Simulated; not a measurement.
## YN: the effect of functional

YN:

```
Y N
1.0
     0.00000    2.45465    2.45465
     2.45465    0.00000    2.45465
     2.45465    2.45465    0.00000
Y N
1 1
Direct
  0.00000 0.00000 0.00000
  0.50000 0.50000 0.50000
```

The cell isn't the ideal one: volume scaled by 1.02.

Alike in all runs:

* Program: an electronic-structure code
* Task: single point
* Potentials or basis: all-electron LAPW, scalar-relativistic
* Basis error allowed: 0.001 eV/atom
* k mesh: 9 × 9 × 9
* Occupations: fermi-dirac, width 0.05 eV
* Spin: no spin polarisation

```csv
functional,cutoff,gap on the mesh (eV),pressure (GPa)
LDA,241 eV (chosen from the basis error),0.18,-8.9
PBEsol,243 eV (chosen from the basis error),?,?
r2SCAN,242 eV (chosen from the basis error),0.65,-1.4
```

Question: What does the run with functional PBEsol give?

Answer: gap on the mesh 0.19 eV; pressure -5.2 GPa.

Caveats: an odd mesh through Γ misses points on the zone boundary, where band edges often lie.

Runs at the PBE level aren't shown here.

Wall time of the runs with 2 atoms in the input: LDA single point, 7.3 s; PBEsol single point, 7.7 s; r2SCAN single point, 9.4 s. They ran on one thread of AMD EPYC 7R43 (Zen 3). This isn't a like-for-like benchmark. The hosts were shared, so the times are rough. The program was a development build.
